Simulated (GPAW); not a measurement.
# Cu (Fm-3m) in GPAW: further runs

The runs below take Cu through equation of state, with LDA, r2SCAN.

Everything below comes from runs of GPAW 26.7.0. Logs are shortened: lines on timing, memory, paths and dates and some standing lists are left out, and cuts for length are marked. The log counts tension as positive stress, the text compression.

## (1) The structure

It takes space group Fm-3m (No. 225, cubic). The conventional cell has a = 3.615 Å, b = 3.615 Å, c = 3.615 Å, α = 90.00°, β = 90.00°, γ = 90.00°. Cu (site symmetry m-3m) has 12 Cu at 2.56 Å as nearest neighbours.

## (2) Equation of state, LDA

File run.py:

```python
from ase import Atoms
from ase.eos import EquationOfState
from ase.io import Trajectory
from ase.units import GPa
from gpaw import GPAW, PW

atoms = Atoms(['Cu'],
              cell=[[0.0, 1.8075, 1.8075],
                    [1.8075, 0.0, 1.8075],
                    [1.8075, 1.8075, 0.0]],
              scaled_positions=[[0.0, 0.0, 0.0]],
              pbc=True)

traj = Trajectory('eos.traj', 'w')
volumes, energies = [], []
for x in [0.94, 0.96, 0.98, 1.0, 1.02, 1.04, 1.06]:
    a = atoms.copy()
    a.set_cell(atoms.cell * x**(1 / 3), scale_atoms=True)
    calc = GPAW(mode=PW(600),
                xc='LDA',
                kpts={'size': (13, 13, 13), 'gamma': True},
                occupations={'name': 'fermi-dirac', 'width': 0.05},
                nbands=14,
                convergence={'density': 1e-05, 'energy': 1e-05},
                maxiter=150,
                txt=f'eos-{x:.2f}.txt')
    a.calc = calc
    energies.append(a.get_potential_energy(force_consistent=True))
    volumes.append(a.get_volume())
    p = -a.get_stress()[:3].mean() / GPa
    calc.write(f'eos-{x:.2f}.gpw')
    traj.write(a)
    print(f'{x:.2f} {volumes[-1]:10.4f} A^3 {energies[-1]:14.6f} eV {p:9.3f} GPa', flush=True)

v0, e0, B = EquationOfState(volumes, energies, eos='birchmurnaghan').fit()
print(f'V0 = {v0:.4f} A^3, E0 = {e0:.6f} eV, B0 = {B / GPa:.2f} GPa')
```

Potentials or basis: the program's PAW data sets (release 1.2.1) made for this functional, pw.

Run with:

```sh
OMP_NUM_THREADS=1 python run.py
```

Standard output:

```text
__  _  _
 | _ |_)|_||  |
 |__||  | ||/\| - 26.7.0

Input parameters:
  mode=PW(ecut=600.0),
  convergence={'density': 1e-05, 'energy': 1e-05},
  kpts=MonkhorstPack(size=(13, 13, 13), gamma=True),
  maxiter=150,
  nbands=14,
  occupations=Occupations(name='fermi-dirac', width=0.05),
  xc=XC(name='LDA')

Diagonalizing LCAO Hamiltonian
Converting LCAO to pw mode

       Cu

Atoms  # Å, Bohr magnetons
|   | symbol |        x |        y |        z |    initial magnetic moments |
|---|--------|----------|----------|----------|-----------------------------|
| 0 |     Cu | 0.000000 | 0.000000 | 0.000000 | ( 0.0000,  0.0000,  0.0000) |

Unit cell  # Å
| periodic |        x |        y |        z |  lengths |    angles |
|----------|----------|----------|----------|----------|-----------|
|      yes | 0.000000 | 1.770602 | 1.770602 | 2.504009 | 60.000000 |
|      yes | 1.770602 | 0.000000 | 1.770602 | 2.504009 | 60.000000 |
|      yes | 1.770602 | 1.770602 | 0.000000 | 2.504009 | 60.000000 |

Number of symmetries: 48
Symmetry operations  # r_c * U_cc + t_c -> r_c
|    | kind |            matrix            |
|----|------|------------------------------|
|  0 |  σ   |  1, 0, 0,  1, 0,-1,  1,-1, 0 |
|  1 |  C2  |  1, 0, 0,  1,-1, 0,  1, 0,-1 |
|  2 |  E   |  1, 0, 0,  0, 1, 0,  0, 0, 1 |
|  3 |  σ   |  1, 0, 0,  0, 0, 1,  0, 1, 0 |
|  4 |  C4  |  1, 0,-1,  1, 0, 0,  1,-1, 0 |
|  5 |  S6  |  1, 0,-1,  1,-1, 0,  1, 0, 0 |
|  6 |  σ   |  1, 0,-1,  0, 1,-1,  0, 0,-1 |
|  7 |  C3  |  1, 0,-1,  0, 0,-1,  0, 1,-1 |
|  8 |  S6  |  1,-1, 0,  1, 0, 0,  1, 0,-1 |
|  9 |  C4  |  1,-1, 0,  1, 0,-1,  1, 0, 0 |
| 10 |  C3  |  1,-1, 0,  0,-1, 1,  0,-1, 0 |
| 11 |  σ   |  1,-1, 0,  0,-1, 0,  0,-1, 1 |
| 12 |  σ   |  0, 1, 0,  1, 0, 0,  0, 0, 1 |
| 13 |  C4  |  0, 1, 0,  0, 1,-1, -1, 1, 0 |
| 14 |  C3  |  0, 1, 0,  0, 0, 1,  1, 0, 0 |
| 15 |  S6  |  0, 1, 0, -1, 1, 0,  0, 1,-1 |
| 16 |  C2  |  0, 1,-1,  1, 0,-1,  0, 0,-1 |
| 17 |  σ   |  0, 1,-1,  0, 1, 0, -1, 1, 0 |
| 18 |  S4  |  0, 1,-1,  0, 0,-1,  1, 0,-1 |
| 19 |  C4  |  0, 1,-1, -1, 1, 0,  0, 1, 0 |
| 20 |  C3  |  0, 0, 1,  1, 0, 0,  0, 1, 0 |
| 21 |  σ   |  0, 0, 1,  0, 1, 0,  1, 0, 0 |
| 22 |  S6  |  0, 0, 1,  0,-1, 1, -1, 0, 1 |
| 23 |  C4  |  0, 0, 1, -1, 0, 1,  0,-1, 1 |
| 24 |  S4  |  0, 0,-1,  1, 0,-1,  0, 1,-1 |
| 25 |  C3  |  0, 0,-1,  0, 1,-1,  1, 0,-1 |
| 26 |  C2  |  0, 0,-1,  0,-1, 0, -1, 0, 0 |
| 27 |  S6  |  0, 0,-1, -1, 0, 0,  0,-1, 0 |
| 28 |  S4  |  0,-1, 1,  1,-1, 0,  0,-1, 0 |
| 29 |  C4  |  0,-1, 1,  0, 0, 1, -1, 0, 1 |
| 30 |  C2  |  0,-1, 1,  0,-1, 0,  1,-1, 0 |
| 31 |  σ   |  0,-1, 1, -1, 0, 1,  0, 0, 1 |
| 32 |  C3  |  0,-1, 0,  1,-1, 0,  0,-1, 1 |
| 33 |  S6  |  0,-1, 0,  0, 0,-1, -1, 0, 0 |
| 34 |  S4  |  0,-1, 0,  0,-1, 1,  1,-1, 0 |
| 35 |  C2  |  0,-1, 0, -1, 0, 0,  0, 0,-1 |
| 36 |  C2  | -1, 1, 0,  0, 1, 0,  0, 1,-1 |
| 37 |  S6  | -1, 1, 0,  0, 1,-1,  0, 1, 0 |
| 38 |  S4  | -1, 1, 0, -1, 0, 1, -1, 0, 0 |
| 39 |  C3  | -1, 1, 0, -1, 0, 0, -1, 0, 1 |
| 40 |  S6  | -1, 0, 1,  0, 0, 1,  0,-1, 1 |
| 41 |  C2  | -1, 0, 1,  0,-1, 1,  0, 0, 1 |
| 42 |  C3  | -1, 0, 1, -1, 1, 0, -1, 0, 0 |
| 43 |  S4  | -1, 0, 1, -1, 0, 0, -1, 1, 0 |
| 44 |  C2  | -1, 0, 0,  0, 0,-1,  0,-1, 0 |
| 45 |  i   | -1, 0, 0,  0,-1, 0,  0, 0,-1 |
| 46 |  σ   | -1, 0, 0, -1, 1, 0, -1, 0, 1 |
| 47 |  C2  | -1, 0, 0, -1, 0, 1, -1, 1, 0 |

BZ-sampling:
  Number of BZ points: 2197
  Number of IBZ points: 84

  Monkhorst-Pack size: [13, 13, 13]
  Monkhorst-Pack shift: [0, 0, 0]

K-points  # in reciprocal-cell coordinates
|     |                                coordinates |     weight |
|-----|--------------------------------------------|------------|
|   0 | (  0.00000000,   0.00000000,   0.00000000) | 0.00045517 |
|   1 | (  0.07692308,   0.07692308,   0.00000000) | 0.00273100 |
|   2 | (  0.07692308,   0.07692308,   0.07692308) | 0.00364133 |
|   3 | (  0.15384615,   0.07692308,   0.07692308) | 0.00546199 |
|   4 | (  0.15384615,   0.15384615,   0.00000000) | 0.00273100 |
|   5 | (  0.15384615,   0.15384615,   0.07692308) | 0.01092399 |
|   6 | (  0.15384615,   0.15384615,   0.15384615) | 0.00364133 |
|   7 | (  0.23076923,   0.15384615,   0.07692308) | 0.01092399 |
|   8 | (  0.23076923,   0.15384615,   0.15384615) | 0.01092399 |
|   9 | (  0.23076923,   0.23076923,   0.00000000) | 0.00273100 |
| ... |                                            |            |
|  83 | (  0.46153846,   0.46153846,   0.46153846) | 0.00364133 |

Plane wave coefficients: 381
Cutoff: 600.0 eV

Spin-components: 1 (collinear spins)
Bands:           14
Projectors:      6
Spin-degeneracy: 2
Datatype:        complex128

Parallelization:
  kpt:    1
  domain: 1
  band:   1

Density:
  Valence electrons: 11.0
  Components: 1
  Grid points: [15 15 15]
  Charge: 0.0  # |e|

Potential:
  Grid points: [15 15 15]

species:
  Cu:
    name:    Copper
    Z:       29.0
    valence: 11
    core:    18
    charge:  0.0  # [|e|]
    compensation charges:
      type: gauss
      rc: 0.33  # [Å]
      lmax: 2
    cutoffs:
      filter: 2.06  # [Å]
      core: 2.43  # [Å]
    projectors
    | kind |    occ | energy [eV] | rcut [Å] |
    |------|--------|-------------|----------|
    |   4s |  1.000 |      -4.857 |    1.164 |
    |   4p |  0.000 |      -0.783 |    1.164 |
    |   3d | 10.000 |      -5.324 |    1.058 |
    |    s |        |      22.354 |    1.164 |
    |    p |        |      26.429 |    1.164 |
    |    d |        |      21.887 |    1.058 |

    Using partial waves for Cu as LCAO basis

Reference energy: -44951.097047  # eV

eigensolver:
  PPCG
  Converge bands: occupied
  niter=2

density mixing:
  MSR1-Mixer
  Pratt-step length: 0.05
  Maximum mixing coefficient: 0.75
  Old densities: 10
  SVD Regularization: 0.005
  Good broyden scale: 1.0
  Trust region scale: 1.0
  Backstep threshold: 4.0
  History deletion threshold: 6.0
  Fourier metric: weight=20.0, sigma=0.015

occupation numbers:
  Fermi-Dirac:
    width: 0.0500  # eV

poisson solver:
  ecut: 4800.0  # eV

xc functional:
  name: None

convergence criteria:
[... 6 lines left out ...]
|iter     | |      energy | eigst |  dens |
|---------|-|-------------|-------|-------|
|iter:   1| |   -5.751537 | -0.37 |       |
|iter:   2| |   -5.343802 | -2.75 | -0.88 |
|iter:   3| |   -4.693987 | -1.66 | -0.98 |
|iter:   4| |   -4.679513 | -4.01 | -1.83 |
|iter:   5| |   -4.669276 | -3.74 | -1.97 |
|iter:   6| |   -4.669289 | -6.19 | -3.59 |
|iter:   7| |   -4.669292c| -6.31 | -3.70 |
|iter:   8| |   -4.669292c| -8.51c| -4.26 |
|iter:   9| |   -4.669292c| -7.63c| -4.75 |
|iter:  10| |   -4.669292c| -8.49c| -5.36c|

Converged in 10 steps
Energy contributions relative to reference atoms: (reference = -44951.097047)

Energy contributions:
  Kinetic:         -10.786931
  Coulomb:           8.488154
  Zero:              0.013437
  External:          0.000000
  Xc:               -2.382625
  Entropy:          -0.002653
  Spinorbit:         0.000000
  ----------------------------
  Free energy:      -4.670618
  Extrapolated:     -4.669292

dipole moment: (-7.778029, -7.778029, -7.778029)  # |e|*Ang

Fermi level: 8.613
Eigenvalues  # (at kpt = [0.000, 0.000, 0.000])
| band index |      eig [eV] | occ [0-2] |
|------------|---------------|-----------|
|          0 |        -1.441 |     2.000 |
|          1 |         5.169 |     2.000 |
|          2 |         5.169 |     2.000 |
|          3 |         5.169 |     2.000 |
|          4 |         6.089 |     2.000 |
|          5 |         6.089 |     2.000 |
|          6 |        32.370 |     0.000 |
|          7 |        34.898 |     0.000 |
|          8 |        34.898 |     0.000 |
|          9 |        34.898 |     0.000 |
|         10 |        37.088 |     0.000 |
|         11 |        37.088 |     0.000 |
|         12 |        37.088 |     0.000 |
|         13 |        41.254 |     0.000 |

No gap
No difference between direct/indirect transitions

Stress tensor  # eV/Ang^3
|        x |        y |        z |
|----------|----------|----------|
| 0.013987 | 0.000000 | 0.000000 |
| 0.000000 | 0.013987 | 0.000000 |
| 0.000000 | 0.000000 | 0.013987 |

# Writing to eos-0.94.gpw (mode='')
```

Run time: 59 s. Hardware: 1 thread of Arm Neoverse V2, shared host; peak memory 0.16 GiB.

What came out:

```yaml
Equilibrium_volume: "10.98 Å³/atom (rough: see the caveat)"
Bulk_modulus: 188 GPa (rough)
```

Energy against volume, from the lowest point:
| volume (Å³/atom) | energy (meV/atom) |
| --- | --- |
| 11.102 | 0.00 |
| 11.338 | 5.52 |
| 11.574 | 15.93 |
| 11.810 | 30.63 |
| 12.047 | 49.05 |
| 12.283 | 70.74 |
| 12.519 | 95.30 |

Caveat: with these Cu and Au data sets, volumes or pressures lay over 1.5 % or 2 GPa off other programs in two to four cells of ten; the minimum lies near or beyond the end of the volumes run.

## (3) Equation of state, r2SCAN

run.py, as its differences from that of step 2:

```diff
@@ -19,3 +19,3 @@
     calc = GPAW(mode=PW(600),
-                xc='LDA',
+                xc='MGGA_X_R2SCAN+MGGA_C_R2SCAN',
                 kpts={'size': (13, 13, 13), 'gamma': True},
```

Potentials or basis: GPAW PAW data sets (gpaw-data 1.2.1), pw.

Run with:

```sh
OMP_NUM_THREADS=1 python run.py
```

Standard output:

```text
__  _  _
 | _ |_)|_||  |
 |__||  | ||/\| - 26.7.0

Input parameters:
  mode=PW(ecut=600.0),
  convergence={'density': 1e-05, 'energy': 1e-05},
  kpts=MonkhorstPack(size=(13, 13, 13), gamma=True),
  maxiter=150,
  nbands=14,
  occupations=Occupations(name='fermi-dirac', width=0.05),
  xc=XC(name='MGGA_X_R2SCAN+MGGA_C_R2SCAN')

Diagonalizing LCAO Hamiltonian
Converting LCAO to pw mode

       Cu

Atoms  # Å, Bohr magnetons
|   | symbol |        x |        y |        z |    initial magnetic moments |
|---|--------|----------|----------|----------|-----------------------------|
| 0 |     Cu | 0.000000 | 0.000000 | 0.000000 | ( 0.0000,  0.0000,  0.0000) |

Unit cell  # Å
| periodic |        x |        y |        z |  lengths |    angles |
|----------|----------|----------|----------|----------|-----------|
|      yes | 0.000000 | 1.783071 | 1.783071 | 2.521644 | 60.000000 |
|      yes | 1.783071 | 0.000000 | 1.783071 | 2.521644 | 60.000000 |
|      yes | 1.783071 | 1.783071 | 0.000000 | 2.521644 | 60.000000 |

Number of symmetries: 48
Symmetry operations  # r_c * U_cc + t_c -> r_c
|    | kind |            matrix            |
|----|------|------------------------------|
|  0 |  σ   |  1, 0, 0,  1, 0,-1,  1,-1, 0 |
|  1 |  C2  |  1, 0, 0,  1,-1, 0,  1, 0,-1 |
|  2 |  E   |  1, 0, 0,  0, 1, 0,  0, 0, 1 |
|  3 |  σ   |  1, 0, 0,  0, 0, 1,  0, 1, 0 |
|  4 |  C4  |  1, 0,-1,  1, 0, 0,  1,-1, 0 |
|  5 |  S6  |  1, 0,-1,  1,-1, 0,  1, 0, 0 |
|  6 |  σ   |  1, 0,-1,  0, 1,-1,  0, 0,-1 |
|  7 |  C3  |  1, 0,-1,  0, 0,-1,  0, 1,-1 |
|  8 |  S6  |  1,-1, 0,  1, 0, 0,  1, 0,-1 |
|  9 |  C4  |  1,-1, 0,  1, 0,-1,  1, 0, 0 |
| 10 |  C3  |  1,-1, 0,  0,-1, 1,  0,-1, 0 |
| 11 |  σ   |  1,-1, 0,  0,-1, 0,  0,-1, 1 |
| 12 |  σ   |  0, 1, 0,  1, 0, 0,  0, 0, 1 |
| 13 |  C4  |  0, 1, 0,  0, 1,-1, -1, 1, 0 |
| 14 |  C3  |  0, 1, 0,  0, 0, 1,  1, 0, 0 |
| 15 |  S6  |  0, 1, 0, -1, 1, 0,  0, 1,-1 |
| 16 |  C2  |  0, 1,-1,  1, 0,-1,  0, 0,-1 |
| 17 |  σ   |  0, 1,-1,  0, 1, 0, -1, 1, 0 |
| 18 |  S4  |  0, 1,-1,  0, 0,-1,  1, 0,-1 |
| 19 |  C4  |  0, 1,-1, -1, 1, 0,  0, 1, 0 |
| 20 |  C3  |  0, 0, 1,  1, 0, 0,  0, 1, 0 |
| 21 |  σ   |  0, 0, 1,  0, 1, 0,  1, 0, 0 |
| 22 |  S6  |  0, 0, 1,  0,-1, 1, -1, 0, 1 |
| 23 |  C4  |  0, 0, 1, -1, 0, 1,  0,-1, 1 |
| 24 |  S4  |  0, 0,-1,  1, 0,-1,  0, 1,-1 |
| 25 |  C3  |  0, 0,-1,  0, 1,-1,  1, 0,-1 |
| 26 |  C2  |  0, 0,-1,  0,-1, 0, -1, 0, 0 |
| 27 |  S6  |  0, 0,-1, -1, 0, 0,  0,-1, 0 |
| 28 |  S4  |  0,-1, 1,  1,-1, 0,  0,-1, 0 |
| 29 |  C4  |  0,-1, 1,  0, 0, 1, -1, 0, 1 |
| 30 |  C2  |  0,-1, 1,  0,-1, 0,  1,-1, 0 |
| 31 |  σ   |  0,-1, 1, -1, 0, 1,  0, 0, 1 |
| 32 |  C3  |  0,-1, 0,  1,-1, 0,  0,-1, 1 |
| 33 |  S6  |  0,-1, 0,  0, 0,-1, -1, 0, 0 |
[... 74 lines left out ...]
      core: 2.43  # [Å]
    projectors
    | kind |    occ | energy [eV] | rcut [Å] |
    |------|--------|-------------|----------|
    |   4s |  1.000 |      -4.609 |    1.164 |
    |   4p |  0.000 |      -0.698 |    1.164 |
    |   3d | 10.000 |      -5.039 |    1.058 |
    |    s |        |      22.603 |    1.164 |
    |    p |        |      26.513 |    1.164 |
    |    d |        |      22.172 |    1.058 |

    Using partial waves for Cu as LCAO basis

Reference energy: -45021.451841  # eV

eigensolver:
  PPCG
  Converge bands: occupied
  niter=2

density mixing:
  MSR1-Mixer
  Pratt-step length: 0.05
  Maximum mixing coefficient: 0.75
  Old densities: 10
  SVD Regularization: 0.005
  Good broyden scale: 1.0
  Trust region scale: 1.0
  Backstep threshold: 4.0
  History deletion threshold: 6.0
  Fourier metric: weight=20.0, sigma=0.015

occupation numbers:
  Fermi-Dirac:
    width: 0.0500  # eV

poisson solver:
  ecut: 4800.0  # eV

xc functional:
  name: MGGA_X_R2SCAN+MGGA_C_R2SCAN with 2 nearest neighbor stencil

convergence criteria:
[... 6 lines left out ...]
|iter     | |      energy | eigst |  dens |
|---------|-|-------------|-------|-------|
|iter:   1| |  -10.527962 | -0.52 |       |
|iter:   2| |   -9.977071 | -1.47 | -0.92 |
|iter:   3| |   -9.816838 | -2.48 | -1.13 |
|iter:   4| |   -9.764175 | -2.32 | -1.35 |
|iter:   5| |   -9.771780 | -2.88 | -1.81 |
|iter:   6| |   -9.774951 | -2.64 | -2.12 |
|iter:   7| |   -9.772795 | -4.89 | -2.25 |
|iter:   8| |   -9.772698 | -5.43 | -2.74 |
|iter:   9| |   -9.772664 | -5.74 | -3.08 |
|iter:  10| |   -9.772663c| -6.90 | -3.68 |
|iter:  11| |   -9.772663c| -7.80c| -4.23 |
|iter:  12| |   -9.772663c| -8.42c| -5.43c|

Converged in 12 steps
Energy contributions relative to reference atoms: (reference = -45021.451841)

Energy contributions:
  Kinetic:          -1.750977
  Coulomb:           0.337422
  Zero:              0.042348
  External:          0.000000
  Xc:               -8.400101
  Entropy:          -0.002711
  Spinorbit:         0.000000
  ----------------------------
  Free energy:      -9.774019
  Extrapolated:     -9.772663

dipole moment: (-7.729512, -7.729512, -7.729512)  # |e|*Ang

Fermi level: 8.595
Eigenvalues  # (at kpt = [0.000, 0.000, 0.000])
| band index |      eig [eV] | occ [0-2] |
|------------|---------------|-----------|
|          0 |        -1.626 |     2.000 |
|          1 |         5.134 |     2.000 |
|          2 |         5.134 |     2.000 |
|          3 |         5.134 |     2.000 |
|          4 |         6.002 |     2.000 |
|          5 |         6.002 |     2.000 |
|          6 |        32.622 |     0.000 |
|          7 |        35.717 |     0.000 |
|          8 |        35.717 |     0.000 |
|          9 |        35.717 |     0.000 |
|         10 |        37.869 |     0.000 |
|         11 |        37.869 |     0.000 |
|         12 |        37.869 |     0.000 |
|         13 |        41.925 |     0.000 |

No gap
No difference between direct/indirect transitions

Stress tensor  # eV/Ang^3
|         x |         y |         z |
|-----------|-----------|-----------|
| -0.020194 | -0.000000 |  0.000000 |
| -0.000000 | -0.020194 | -0.000000 |
|  0.000000 | -0.000000 | -0.020194 |

# Writing to eos-0.96.gpw (mode='')
```

stdout:

```text
0.94    11.1018 A^3      -9.765908 eV     7.209 GPa
0.96    11.3380 A^3      -9.774019 eV     3.235 GPa
0.98    11.5742 A^3      -9.776582 eV    -0.265 GPa
1.00    11.8104 A^3      -9.774248 eV    -3.347 GPa
1.02    12.0466 A^3      -9.767646 eV    -6.071 GPa
1.04    12.2828 A^3      -9.757242 eV    -8.468 GPa
1.06    12.5190 A^3      -9.743502 eV   -10.581 GPa
V0 = 11.5751 A^3, E0 = -9.776578 eV, B0 = 161.97 GPa
```

It took 3.2 min on 1 thread of Arm Neoverse V2, shared host; peak memory 0.53 GiB.

What came out:

```
Equilibrium volume : 11.58 Å³/atom (rough: see the caveat)
Bulk modulus       : 162 GPa (rough)
```

Energy against volume, from the lowest point:
| volume (Å³/atom) | energy (meV/atom) |
| --- | --- |
| 11.102 | 10.67 |
| 11.338 | 2.56 |
| 11.574 | 0.00 |
| 11.810 | 2.33 |
| 12.047 | 8.94 |
| 12.283 | 19.34 |
| 12.519 | 33.08 |

Caveat: with these Cu and Au data sets, volumes or pressures lay over 1.5 % or 2 GPa off other programs in two to four cells of ten; the PAW data sets were made with another functional, which shifts forces and pressure a little.
